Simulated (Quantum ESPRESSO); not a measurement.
# NbRh (P1) in Quantum ESPRESSO: convergence with density cutoff

Aim: find how far density cutoff must go before the results for NbRh settle, at PBE. This setting moves, with any that are tied to it; all else stays.

Everything below comes from runs of Quantum ESPRESSO 7.5. Logs are shortened: lines on timing, memory, paths and dates and some standing lists are left out, and cuts for length are marked.

### Step 1. The cell of the first run

The typed cell holds 2 atoms: a = 2.842 Å, b = 2.842 Å, c = 3.809 Å, α = 90.00°, β = 90.00°, γ = 90.00°.

The cell isn't the ideal one: atoms moved at random, drawn with an rms of 0.02 Å.

### Step 2. With density cutoff 180 Ry

pw.in

```
&CONTROL
  calculation = 'scf'
  prefix = 'pwscf'
  outdir = './tmp'
  pseudo_dir = './pseudo'
  tprnfor = .true.
  tstress = .true.
  disk_io = 'nowf'
/
&SYSTEM
  ibrav = 0
  nat = 2
  ntyp = 2
  ecutwfc = 45
  ecutrho = 180
  nbnd = 21
  occupations = 'smearing'
  smearing = 'gaussian'
  degauss = 0.00734986
/
&ELECTRONS
  conv_thr = 4d-10
  electron_maxstep = 120
  mixing_beta = 0.5
/
ATOMIC_SPECIES
Rh   102.9055 rh_pbe_v1.4.uspp.F.UPF
Nb    92.9064 nb_pbe_v1.uspp.F.UPF
CELL_PARAMETERS angstrom
   2.8420000000    0.0000000000    0.0000000000
   0.0000000000    2.8420000000    0.0000000000
   0.0000000000    0.0000000000    3.8090000000
ATOMIC_POSITIONS crystal
Rh     0.4998000000    0.4997710000    0.5028370000
Nb     0.0017350000    0.0022040000    0.0005080000
K_POINTS automatic
9 9 7 0 0 0
```

Potentials or basis: GBRV 1.5 PBE.

On the command line:

```
$ OMP_NUM_THREADS=1 pw.x -in pw.in > pw.out
```

pw.out:

```text
This program is part of the open-source Quantum ESPRESSO suite
     for quantum simulation of materials; please cite
[... 6 lines left out ...]
     --------------------
     sticks:   dense  smooth     PW     G-vecs:    dense   smooth      PW
     Sum         421     421    137                 8515     8515    1513

     Using Slab Decomposition

     bravais-lattice index     =            0
     lattice parameter (alat)  =       5.3706  a.u.
     unit-cell volume          =     207.6136 (a.u.)^3
     number of atoms/cell      =            2
     number of atomic types    =            2
     number of electrons       =        28.00
     number of Kohn-Sham states=           21
     kinetic-energy cutoff     =      45.0000  Ry
     charge density cutoff     =     180.0000  Ry
     scf convergence threshold =      4.0E-10
     mixing beta               =       0.5000
     number of iterations used =            8  plain     mixing
     Exchange-correlation= SLA  PW   PBE  PBE
                           (   1   4   3   4   0   0   0)

     celldm(1)=   5.370602  celldm(2)=   0.000000  celldm(3)=   0.000000
     celldm(4)=   0.000000  celldm(5)=   0.000000  celldm(6)=   0.000000

     crystal axes: (cart. coord. in units of alat)
               a(1) = (   1.000000   0.000000   0.000000 )
               a(2) = (   0.000000   1.000000   0.000000 )
               a(3) = (   0.000000   0.000000   1.340253 )

     reciprocal axes: (cart. coord. in units 2 pi/alat)
               b(1) = (  1.000000  0.000000  0.000000 )
               b(2) = (  0.000000  1.000000  0.000000 )
               b(3) = (  0.000000  0.000000  0.746128 )

     PseudoPot. # 1 for Rh read from file:
     rh_pbe_v1.4.uspp.F.UPF
     Pseudo is Ultrasoft + core correction, Zval = 15.0
     Generated by new atomic code, or converted to UPF format
     Using radial grid of  969 points,  7 beta functions with:
                l(1) =   0
                l(2) =   0
                l(3) =   1
                l(4) =   1
                l(5) =   2
                l(6) =   2
                l(7) =   2
     Q(r) pseudized with  8 coefficients,  rinner =    1.200   1.200   1.200
                                                       1.200   1.200

     PseudoPot. # 2 for Nb read from file:
     nb_pbe_v1.uspp.F.UPF
     Pseudo is Ultrasoft + core correction, Zval = 13.0
     Generated by new atomic code, or converted to UPF format
     Using radial grid of  887 points,  6 beta functions with:
                l(1) =   0
                l(2) =   0
                l(3) =   1
                l(4) =   1
                l(5) =   2
                l(6) =   2
     Q(r) pseudized with  6 coefficients,  rinner =    1.000   1.000   1.000
                                                       1.000   1.000

     atomic species   valence    mass     pseudopotential
     Rh               15.00   102.90550     Rh( 1.00)
     Nb               13.00    92.90640     Nb( 1.00)

     No symmetry found

   Cartesian axes

     site n.     atom                  positions (alat units)
         1        Rh     tau(   1) = (   0.4998000   0.4997710   0.6739290  )
         2        Nb     tau(   2) = (   0.0017350   0.0022040   0.0006808  )

     number of k points=   284  Gaussian smearing, width (Ry)=  0.0073

     Number of k-points >= 100: set verbosity='high' to print them.

     Dense  grid:     8515 G-vectors     FFT dimensions: (  24,  24,  32)

     Check: negative core charge=   -0.000002

     Initial potential from superposition of free atoms

     starting charge      27.4972, renormalised to      28.0000

     negative rho (up, down):  5.255E-02 0.000E+00
     Starting wfcs are   25 randomized atomic wfcs

     Self-consistent Calculation

     iteration #  1     ecut=    45.00 Ry     beta= 0.50
     Davidson diagonalization with overlap
     ethr =  1.00E-02,  avg # of iterations =  3.9

     negative rho (up, down):  5.451E-02 0.000E+00

     total energy              =    -289.11392748 Ry
     estimated scf accuracy    <       0.44497086 Ry

     iteration #  2     ecut=    45.00 Ry     beta= 0.50
     Davidson diagonalization with overlap
     ethr =  1.59E-03,  avg # of iterations =  2.0

     negative rho (up, down):  5.547E-02 0.000E+00

     total energy              =    -289.18827147 Ry
     estimated scf accuracy    <       0.02014174 Ry

     iteration #  3     ecut=    45.00 Ry     beta= 0.50
     Davidson diagonalization with overlap
     ethr =  7.19E-05,  avg # of iterations =  3.6

     negative rho (up, down):  5.529E-02 0.000E+00

     total energy              =    -289.18433125 Ry
     estimated scf accuracy    <       0.10570935 Ry

     iteration #  4     ecut=    45.00 Ry     beta= 0.50
     Davidson diagonalization with overlap
     ethr =  7.19E-05,  avg # of iterations =  2.0

     negative rho (up, down):  5.556E-02 0.000E+00

     total energy              =    -289.19651192 Ry
     estimated scf accuracy    <       0.00138874 Ry

     iteration #  5     ecut=    45.00 Ry     beta= 0.50
     Davidson diagonalization with overlap
     ethr =  4.96E-06,  avg # of iterations =  2.7

     negative rho (up, down):  5.566E-02 0.000E+00

     total energy              =    -289.19660392 Ry
     estimated scf accuracy    <       0.00005834 Ry

     iteration #  6     ecut=    45.00 Ry     beta= 0.50
     Davidson diagonalization with overlap
     ethr =  2.08E-07,  avg # of iterations =  2.5

     negative rho (up, down):  5.567E-02 0.000E+00

     total energy              =    -289.19660937 Ry
     estimated scf accuracy    <       0.00000062 Ry

     iteration #  7     ecut=    45.00 Ry     beta= 0.50
     Davidson diagonalization with overlap
     ethr =  2.23E-09,  avg # of iterations =  2.8

     negative rho (up, down):  5.567E-02 0.000E+00

     total energy              =    -289.19660963 Ry
     estimated scf accuracy    <       0.00000006 Ry

     iteration #  8     ecut=    45.00 Ry     beta= 0.50
     Davidson diagonalization with overlap
     ethr =  2.09E-10,  avg # of iterations =  2.0

     negative rho (up, down):  5.567E-02 0.000E+00

     total energy              =    -289.19660964 Ry
     estimated scf accuracy    <       0.00000001 Ry

     iteration #  9     ecut=    45.00 Ry     beta= 0.50
     Davidson diagonalization with overlap
     ethr =  3.87E-11,  avg # of iterations =  2.0

     negative rho (up, down):  5.567E-02 0.000E+00

     End of self-consistent calculation

     Number of k-points >= 100: set verbosity='high' to print the bands.

     the Fermi energy is    20.3256 ev

!    total energy              =    -289.19660964 Ry
     estimated scf accuracy    <          2.2E-10 Ry
     smearing contrib. (-TS)   =      -0.00050357 Ry
     internal energy E=F+TS    =    -289.19610606 Ry

     The total energy is F=E-TS. E is the sum of the following terms:
     one-electron contribution =     -40.48188360 Ry
     hartree contribution      =      41.27781716 Ry
     xc contribution           =     -48.46548678 Ry
     ewald contribution        =    -241.52655285 Ry

     convergence has been achieved in   9 iterations

     negative rho (up, down):  5.567E-02 0.000E+00

     Forces acting on atoms (cartesian axes, Ry/au):

     atom    1 type  1   force =     0.00098393    0.00123713   -0.00301579
     atom    2 type  2   force =    -0.00098393   -0.00123713    0.00301579

     Total force =     0.004815     Total SCF correction =     0.000033

     Computing stress (Cartesian axis) and pressure

     negative rho (up, down):  5.567E-02 0.000E+00
          total   stress  (Ry/bohr**3)                   (kbar)     P=       70.68
   0.00039585   0.00000004  -0.00000050           58.23        0.01       -0.07
   0.00000004   0.00039581  -0.00000063            0.01       58.23       -0.09
  -0.00000050  -0.00000063   0.00064979           -0.07       -0.09       95.59

=------------------------------------------------------------------------------=
   JOB DONE.
=------------------------------------------------------------------------------=
```

Run time: 52 s. Hardware: 1 thread of Intel Xeon Platinum 8375C at 2.90GHz (Ice Lake), shared host; peak memory 0.19 GiB.

Results:

```yaml
Free_energy: -3934.7203 eV
Pressure: 7.1 GPa
Largest_force: 0.088 eV/Å
Band_gap_on_the_k_mesh: none (metal or under the smearing width)
```

### Step 3. With density cutoff 225 Ry

Edit pw.in of step 2 so:

```diff
@@ -14,3 +14,3 @@
   ecutwfc = 45
-  ecutrho = 180
+  ecutrho = 225
   nbnd = 21
```

Potentials or basis: GBRV 1.5 PBE.

On the command line:

```
$ OMP_NUM_THREADS=1 pw.x -in pw.in > pw.out
```

Wall time 52 s (1 thread of Intel Xeon Platinum 8375C at 2.90GHz (Ice Lake), shared host); peak memory 0.21 GiB.

Results:

| Quantity | Value |
| --- | --- |
| Free energy | -3934.7213 eV |
| Pressure | 7.0 GPa |
| Largest force | 0.088 eV/Å |
| Band gap on the k mesh | none (metal or under the smearing width) |

### Step 4. With density cutoff 270 Ry

Edit pw.in of step 3 so:

```diff
@@ -14,3 +14,3 @@
   ecutwfc = 45
-  ecutrho = 225
+  ecutrho = 270
   nbnd = 21
```

On the command line:

```
$ OMP_NUM_THREADS=1 pw.x -in pw.in > pw.out
```

Wall time 55 s (1 thread of Intel Xeon Platinum 8375C at 2.90GHz (Ice Lake), shared host); peak memory 0.2 GiB.

What came out:

| Quantity | Value |
| --- | --- |
| Free energy | -3934.7185 eV |
| Pressure | 7.0 GPa |
| Largest force | 0.087 eV/Å |
| Band gap on the k mesh | none (metal or under the smearing width) |

### Step 5. With density cutoff 315 Ry

Edit pw.in of step 4 so:

```diff
@@ -14,3 +14,3 @@
   ecutwfc = 45
-  ecutrho = 270
+  ecutrho = 315
   nbnd = 21
```

On the command line:

```
$ OMP_NUM_THREADS=1 pw.x -in pw.in > pw.out
```

It took 52 s on 1 thread of Intel Xeon Platinum 8375C at 2.90GHz (Ice Lake), shared host; peak memory 0.22 GiB.

Results:

```yaml
Free_energy: -3934.7185 eV
Pressure: 7.0 GPa
Largest_force: 0.087 eV/Å
Band_gap_on_the_k_mesh: none (metal or under the smearing width)
```

### Step 6. With density cutoff 360 Ry

Edit pw.in of step 5 so:

```diff
@@ -14,3 +14,3 @@
   ecutwfc = 45
-  ecutrho = 315
+  ecutrho = 360
   nbnd = 21
```

Potentials or basis: GBRV 1.5 PBE.

On the command line:

```
$ OMP_NUM_THREADS=1 pw.x -in pw.in > pw.out
```

Wall time 58 s (1 thread of Intel Xeon Platinum 8375C at 2.90GHz (Ice Lake), shared host); peak memory 0.24 GiB.

It converged, with:

```yaml
Free_energy: -3934.7183 eV
Pressure: 7.0 GPa
Largest_force: 0.087 eV/Å
Band_gap_on_the_k_mesh: none (metal or under the smearing width)
```

### Step 7. With density cutoff 450 Ry

Edit pw.in of step 6 so:

```diff
@@ -14,3 +14,3 @@
   ecutwfc = 45
-  ecutrho = 360
+  ecutrho = 450
   nbnd = 21
```

On the command line:

```
$ OMP_NUM_THREADS=1 pw.x -in pw.in > pw.out
```

Wall time 57 s (1 thread of Intel Xeon Platinum 8375C at 2.90GHz (Ice Lake), shared host); peak memory 0.3 GiB.

Results (log left out):

```yaml
Free_energy: -3934.7183 eV
Pressure: 7.0 GPa
Largest_force: 0.087 eV/Å
Band_gap_on_the_k_mesh: none (metal or under the smearing width)
```

### Step 8. With density cutoff 540 Ry

Edit pw.in of step 7 so:

```diff
@@ -14,3 +14,3 @@
   ecutwfc = 45
-  ecutrho = 450
+  ecutrho = 540
   nbnd = 21
```

On the command line:

```
$ OMP_NUM_THREADS=1 pw.x -in pw.in > pw.out
```

Wall time 62 s (1 thread of Intel Xeon Platinum 8375C at 2.90GHz (Ice Lake), shared host); peak memory 0.35 GiB.

Results (log left out):

```yaml
Free_energy: -3934.7182 eV
Pressure: 7.0 GPa
Largest_force: 0.087 eV/Å
Band_gap_on_the_k_mesh: none (metal or under the smearing width)
```

### Step 9. With density cutoff 720 Ry

Edit pw.in of step 8 so:

```diff
@@ -14,3 +14,3 @@
   ecutwfc = 45
-  ecutrho = 540
+  ecutrho = 720
   nbnd = 21
```

Potentials or basis: GBRV 1.5 PBE.

On the command line:

```
$ OMP_NUM_THREADS=1 pw.x -in pw.in > pw.out
```

Wall time 65 s (1 thread of Intel Xeon Platinum 8375C at 2.90GHz (Ice Lake), shared host); peak memory 0.47 GiB.

The run converged. Its results:

```
Free energy            : -3934.7182 eV
Pressure               : 7.0 GPa
Largest force          : 0.087 eV/Å
Band gap on the k mesh : none (metal or under the smearing width)
```

### Step 10. The series at a glance

```csv
density cutoff,"energy less the tightest run, at zero smearing (meV/atom)",pressure (GPa),SCF cycles,CPU time (s),peak memory (GiB)
180 Ry,-1.06,7.07,9,52,0.19
225 Ry,-1.53,7.05,9,52,0.21
270 Ry,-0.14,7.03,9,55,0.2
315 Ry,-0.13,7.01,9,52,0.22
360 Ry,-0.06,7.01,9,58,0.24
450 Ry,-0.05,7.00,9,57,0.3
540 Ry,-0.01,7.01,9,62,0.35
720 Ry,0.00,7.01,9,65,0.47
```

Against the tightest run, the energy stays within 1 meV/atom from 270 Ry on; the pressure stays within 0.1 GPa from 180 Ry on. The tightest run that finished is the yardstick and may itself not be fully converged.
